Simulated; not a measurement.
This run on CSO needs a look.

The input input.yaml:

```yaml
crystal:
  lattice:
    - [6.22473703, 3.5938536, 3.82389776]
    - [-6.22473703, 3.5938536, 3.82389776]
    - [0.0, -7.18770721, 3.82389776]
  atoms:
    - { symbol: S, position: [0.541004, 0.541004, 0.541004] }
    - { symbol: O, position: [0.991493, 0.991493, 0.991493] }
    - { symbol: C, position: [0.797703, 0.797703, 0.797703] }
hamiltonian:
  xc: pbesol
  pseudopotentials: { kind: paw }
kpoints:
  mp_grid: { grid: [7, 7, 7] }
scf:
  occupations: { method: tetrahedron }
  n_extra_bands: 18
  max_iter: 75
output:
  wannier:
    kmesh: [4, 4, 4]
    projections:
      - { site: 0, l: s }
      - { site: 0, l: p }
      - { site: 1, l: s }
      - { site: 1, l: p }
      - { site: 2, l: s }
      - { site: 2, l: p }
    minimise: true
    write_xyz: true
    disentanglement: { window: [-17.8, 14.2], frozen_window: [-14.8, -1.3] }
```

Potentials or basis: built-in PAW.

Command:

```bash
$ dft run input.yaml --threads 2 --pin off --max-ram 5120MiB --backend cpu --events-out ev --progress --plain --runs-dir out
```

Output:

```text
Warning: RAYON_NUM_THREADS=2 ignored (pool sized by the plan → 2); use --threads N
scf.n_extra_bands = 18 over 8 filled bands (N_el = 16.0): the run solves 26 bands
Engine: dft, aarch64-unknown-linux-gnu
Pseudopotentials: kind: paw
Pseudopotential: S, paw, valence charge 6, recommended cutoff 420 eV (normal), S.paw
Pseudopotential: O, paw, valence charge 6, recommended cutoff 420 eV (normal), O.paw
Pseudopotential: C, paw, valence charge 4, recommended cutoff 420 eV (normal), C.paw
Functional definition: PBEsol
  exchange = pbesol_x
[... 56 lines left out ...]
SCF iter  35: F=—  HF=-1675.926326 eV  |F-HF|=—  |Δ(HF+E_count)|=   2.76e-3  Δρ=2.72e-3  dr2=3.26e-2  ethr=1.00e-3  ⟨swp⟩=1.0  Hψ=597  notcnv=0  defer=546
SCF iter  36: F=—  HF=-1675.926798 eV  |F-HF|=—  |Δ(HF+E_count)|=   4.72e-4  Δρ=1.03e-2  dr2=4.15e-1  ethr=2.04e-4  ⟨swp⟩=1.0  Hψ=597  notcnv=0  defer=547  recentre
SCF iter  37: F=—  HF=-1675.928802 eV  |F-HF|=—  |Δ(HF+E_count)|=   2.00e-3  Δρ=1.40e-2  dr2=7.69e-1  ethr=2.04e-4  ⟨swp⟩=1.0  Hψ=597  notcnv=0  defer=547
SCF iter  38: F=—  HF=-1675.928920 eV  |F-HF|=—  |Δ(HF+E_count)|=   1.17e-4  Δρ=1.45e-2  dr2=8.44e-1  ethr=2.04e-4  ⟨swp⟩=1.0  Hψ=597  notcnv=0  defer=547
SCF iter  39: F=—  HF=-1675.926713 eV  |F-HF|=—  |Δ(HF+E_count)|=   2.21e-3  Δρ=6.18e-3  dr2=1.56e-1  ethr=2.04e-4  ⟨swp⟩=1.0  Hψ=597  notcnv=0  defer=547
SCF iter  40: F=—  HF=-1675.926625 eV  |F-HF|=—  |Δ(HF+E_count)|=   8.85e-5  Δρ=5.86e-3  dr2=1.33e-1  ethr=2.04e-4  ⟨swp⟩=1.0  Hψ=597  notcnv=0  defer=547
SCF iter  41: F=—  HF=-1675.926337 eV  |F-HF|=—  |Δ(HF+E_count)|=   2.88e-4  Δρ=2.90e-3  dr2=3.24e-2  ethr=2.04e-4  ⟨swp⟩=1.0  Hψ=597  notcnv=0  defer=547
SCF iter  42: F=—  HF=-1675.926516 eV  |F-HF|=—  |Δ(HF+E_count)|=   1.79e-4  Δρ=3.63e-3  dr2=5.96e-2  ethr=2.03e-4  ⟨swp⟩=1.0  Hψ=597  notcnv=0  defer=547
SCF iter  43: F=—  HF=-1675.926128 eV  |F-HF|=—  |Δ(HF+E_count)|=   3.88e-4  Δρ=4.82e-4  dr2=8.83e-4  ethr=2.03e-4  ⟨swp⟩=1.0  Hψ=597  notcnv=0  defer=547
SCF iter  44: F=—  HF=-1675.926067 eV  |F-HF|=—  |Δ(HF+E_count)|=   6.13e-5  Δρ=3.50e-4  dr2=4.87e-4  ethr=5.52e-6  ⟨swp⟩=1.0  Hψ=597  notcnv=0  defer=547
SCF iter  45: F=—  HF=-1675.926235 eV  |F-HF|=—  |Δ(HF+E_count)|=   1.68e-4  Δρ=6.87e-4  dr2=1.86e-3  ethr=3.04e-6  ⟨swp⟩=1.0  Hψ=597  notcnv=0  defer=547  recentre
Error: SIGTERM received: cancelled by the caller after 45 completed SCF iterations
```

What happened, and what is wrong with the input?

The calculation hadn't finished when its time ran out. The input holds a flaw that was put in on purpose: a lattice typed in bohr.

Timing: the run behind this (3 atoms in its input) was stopped at its time limit after 40 s of wall time on 2 threads of Arm Neoverse V1, with a peak memory of 0.92 GiB. The host was shared, so the time is rough. The program was a development build.
